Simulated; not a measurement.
**SnSe2: a single-point run**

Wanted: a converged single-point run for SnSe2, and a check of what comes out. The structure is shown as the input types it.

Program: an electronic-structure code. Level of theory: density functional or hybrid calculation with the settings of its input, plane waves (as first typed). These are calculated values, not measurements.

4 further runs of the same task are left out: 4 that didn't finish.

### 1 The system as given

The structure is trigonal, space group P-3m1 (No. 164). The conventional cell has a = 3.825 Å, b = 3.825 Å, c = 6.227 Å, α = 90.00°, β = 90.00°, γ = 120.00°. Around Sn (site symmetry -3m) lie 6 Se at 2.71 Å. Se (site symmetry 3m) has 3 Sn at 2.71 Å as nearest neighbours.

As a file:

```cif
data_structure
_symmetry_space_group_name_H-M 'P-3m1'
_symmetry_Int_Tables_number 164
_cell_length_a 3.8252
_cell_length_b 3.8252
_cell_length_c 6.2271
_cell_angle_alpha 90.000
_cell_angle_beta 90.000
_cell_angle_gamma 120.000
_cell_volume 78.91
loop_
_atom_site_label
_atom_site_type_symbol
_atom_site_symmetry_multiplicity
_atom_site_Wyckoff_symbol
_atom_site_fract_x
_atom_site_fract_y
_atom_site_fract_z
_atom_site_occupancy
Sn1 Sn 1 a 0.00000 0.00000 0.00000 1
Se1 Se 2 d 0.33333 0.66667 0.25308 1
```

### 2 The calculation

input.yaml reads:

```yaml
crystal:
  lattice:
    - [3.8251638404, 0.0, 0.0]
    - [-1.9125819202, 3.3126890594, 0.0]
    - [0.0, 0.0, 6.2270561301]
  atoms:
    - { symbol: Sn, position: [0.0, 0.0, 0.0] }
    - { symbol: Se, position: [0.3333333333, 0.6666666667, 0.2530760434] }
    - { symbol: Se, position: [0.6666666667, 0.3333333333, 0.7469239566] }
kpoints:
  mp_grid: { grid: [6, 6, 2] }
hamiltonian:
  xc: hse06
scf:
  occupations: { method: cold, width: 1.5 }
  n_extra_bands: 4
output:
  forces: true
  stress: true
  eigenvalues: true
```

On the command line:

```
$ dft run input.yaml --threads 4 --pin off --max-ram 3686MiB --backend cpu --events-out ev --progress --plain --runs-dir out
```

Log, shortened:

```text
Warning: output.stress: scf.convergence.dr2_threshold = 1e-7 eV (the SCF's general default) is looser than the 3e-10 eV advised for a printed stress (1e-10 eV for each atom of the cell: 3). What an SCF threshold leaves in a stress goes as its square root, and in the free energy as the [...]
Warning: output.stress: scf.exx.energy_threshold = 1e-6 eV is looser than the 3e-8 eV advised for a stress under a hybrid functional (1e-8 eV for each atom of the cell: 3). Every SCF of the exchange loop can meet its threshold on dr2 while the loop round them stops early: no threshold on [...]
Warning: RAYON_NUM_THREADS=4 ignored (pool sized by the plan → 4); use --threads N
scf.n_extra_bands = 4 over 23 filled bands (N_el = 46.0): the run solves 27 bands
[...]
Pseudopotentials: kind: paw
Pseudopotential: Sn, paw, valence charge 14, recommended cutoff 420 eV (normal), Sn.paw
Pseudopotential: Se, paw, valence charge 16, recommended cutoff 420 eV (normal), Se.paw
Functional definition: HSE06
[...]
Crystal: 3 atoms, lattice volume = 78.907 Å³
Basis set: ecut = 420 eV, 1545 PW (Γ), exchange–correlation on 54×54×90 points (8 copies of the dense FFT grid, shifted against one another)
Bands: 27, of which v1, the nominal top of the filled ones, is band 23 counted from 1 (22 counted from 0)
Symmetry: 12 space group operations
Space group: P-3m1 (ITA 164), of the structure as read, at distance tolerance 4.3e-5 Å
k-points: 14 of 72
[...]
SCF iter   1: F=—  HF=-16962.884534 eV  |F-HF|=—  |Δ(HF+E_count)|=         —  Δρ=2.65e-3  dr2=9.09e-3  ethr=1.77e-3  ⟨swp⟩=6.4  Hψ=1418  notcnv=0
[...]
Frozen-core exchange: fock
[...]
SCF 2 stopped early in 8 iterations: F = -16970.001010 eV  dr2 = 1.61e-6
[...]
hybrid outer 1: dexx = +1.909e-2 eV, tail = 2.29e-4 eV
[...]
Frozen-core exchange: fock
[...]
hybrid outer 2: dexx = +1.794e-6 eV, tail = 6.74e-8 eV, Δε = 3.07e-3 eV (about 1.27e-4 eV left of the loop's levels), ΔF = 1.30e-2 eV/Å (tail 2.49e-3)
[...]
Frozen-core exchange: fock
[...]
SCF iter   2: F=-16970.001292 eV  HF=-16970.001292 eV  |F-HF|=4.00e-11  |Δ(HF+E_count)|=   2.04e-9  S|Δr|=    0.00e0  Δρ=5.09e-7  dr2=1.05e-10  ethr=1.93e-12  ⟨swp⟩=4.6  Hψ=1395  notcnv=0
[...]
hybrid outer 3: dexx = +1.040e-9 eV, tail = 2.82e-10 eV, Δε = 3.90e-5 eV (about 4.86e-6 eV left of the loop's levels), ΔF = 1.98e-4 eV/Å (tail 7.36e-5)
hybrid SCF converged: 3 outer / 18 inner (+10 warm-up), last move |dexx| = 1.04e-9 eV, tail = 2.82e-10 eV
Stability not checked: this state was not tested for a lower state beside it, because the functional holds exact exchange (a hybrid, or Hartree-Fock), whose exchange loop this test does not read (fock_operator; see scf.lower_state_search)
Free energy (F): -16970.001292 eV
Frozen-core exchange: fock
[...]
E sigma→0 (E₀):  -16970.258223 eV
Entropy (-TS):   0.770794 eV (256.931 meV/atom)
Fermi energy:    7.858059 eV
Step filling:    the computed levels leave a gap of 1.3972 eV = 0.9 smearing widths at the electron count; against every level under it full and every level over it empty, smearing changes F+E_penalty+E_count by +485.044 meV and its σ→0 estimate by +228.113 meV
[...]
--- Forces (eV/Å), atoms counted from 1 ---
  atom   1  Sn     0.00000000     0.00000000     0.00000000
  atom   2  Se     0.00000000     0.00000000    -0.14213365
  atom   3  Se     0.00000000    -0.00000000     0.14213365
[...]
--- Stress (GPa, compression-positive) ---
       -0.601209       0.000000       0.000000
        0.000000      -0.601209       0.000000
        0.000000       0.000000      -0.990458
  P = ⅓ Tr σ = -0.7310 GPa (-7.310 kbar)
--- Band table (eV; the first three rows and the last of 14) ---
[... band rows left out ...]
[...]
```

It took 28 s on 4 threads of Arm Neoverse N1, shared host; peak memory 1.4 GiB.

### 3 Can this be trusted?

The program finished normally, with warnings (stress exchange threshold loose, stress scf threshold loose). Its log warns: «output.stress: scf.convergence.dr2_threshold = 1e-7 eV (the SCF's general default) is looser than the 3e-10 eV advised for a printed stress (1e-10 eV for each atom of the ...»

Look at the input: scf.occupations.method is cold; scf.occupations.width is 1.5. The width is far wider than usual, so occupations near the Fermi level are blurred and the entropy term grows.

Run again and compare: delete scf.occupations.width (the default then holds) and set scf.occupations.method to fixed.

### 4 Second run, to compare

Changes to input.yaml since step 2:

```diff
@@ -14,3 +14,3 @@
 scf:
-  occupations: { method: cold, width: 1.5 }
+  occupations: { method: fixed }
   n_extra_bands: 4
```

On the command line:

```
$ dft run input.yaml --threads 4 --pin off --max-ram 3686MiB --backend cpu --events-out ev --progress --plain --runs-dir out
```

Excerpt of the output:

```text
[...]
Basis set: ecut = 420 eV, 1545 PW (Γ), exchange–correlation on 54×54×90 points (8 copies of the dense FFT grid, shifted against one another)
[...]
k-points: 14 of 72
[...]
SCF iter   1: F=—  HF=-16963.344662 eV  |F-HF|=—  |Δ(HF+E_count)|=         —  Δρ=1.48e-3  dr2=2.10e-3  ethr=1.77e-3  ⟨swp⟩=6.3  Hψ=1486  notcnv=0
preconditioner: auto → none  [insulator: Δε(μ)=0.796 eV  Ē_g=15.573 eV  n_scr=22 (ndim 8)  ℏωp=21.3 eV  f_vac=0.078]
SCF iter   2: F=—  HF=-16963.345597 eV  |F-HF|=—  |Δ(HF+E_count)|=   9.35e-4  Δρ=8.21e-4  dr2=1.04e-3  ethr=4.56e-6  ⟨swp⟩=4.6  Hψ=1467  notcnv=0
[...]
SCF iter   1: F=—  HF=-16970.488409 eV  |F-HF|=—  |Δ(HF+E_count)|=         —  Δρ=1.22e-6  dr2=1.16e-9  ethr=5.20e-10  ⟨swp⟩=4.1  Hψ=907  notcnv=0
[...]
SCF iter   2: F=-16970.488409 eV  HF=-16970.488409 eV  |F-HF|=5.09e-11  |Δ(HF+E_count)|=  7.02e-10  Δρ=4.68e-7  dr2=1.56e-10  ethr=2.28e-12  ⟨swp⟩=4.1  Hψ=1491  notcnv=0
[...]
Free energy (F): -16970.488409 eV
[...]
E sigma→0 (E₀):  -16970.488409 eV
Fermi energy:    7.243675 eV
[...]
  P = ⅓ Tr σ = 0.0848 GPa (0.848 kbar)
[...]
```

It took 27 s on 4 threads of Arm Neoverse N1, shared host; peak memory 1.3 GiB.

| run | ending | energy change | pressure (GPa) | gap (eV) | force (eV/Å) | cycles | time |
| --- | --- | --- | --- | --- | --- | --- | --- |
| first try | converged | +76.7 meV/atom (σ→0) | -0.7 | 1.40 | 0.14 | 28 | 28 s |
| second try | converged | 0 | 0.1 | 1.41 | 0.22 | 18 | 27 s |

### 5 What came out

| quantity | value |
| --- | --- |
| first try | converged, 28 SCF cycles |
| fault in the input | smearing far too wide |
| second try | converged, 18 SCF cycles |
| energy (zero set by the potentials) | -16970.4884 eV |
| pressure | 0.08 GPa |
| gap on the mesh | 1.41 eV |
| largest force | 0.216 eV/Å |

**Reading.** Both runs converge, but the first lies +76.7 meV/atom from the second (σ→0 energies, a poor extrapolation at such a width); on mending, the pressure goes from -0.7 to 0.1 GPa, the largest force goes from 0.14 to 0.22 eV/Å. The second, on usual settings, is the one to trust of the two, though its own convergence isn't tested here. The largest force in the second run is 0.216 eV/Å, so the atoms are not at their relaxed places.
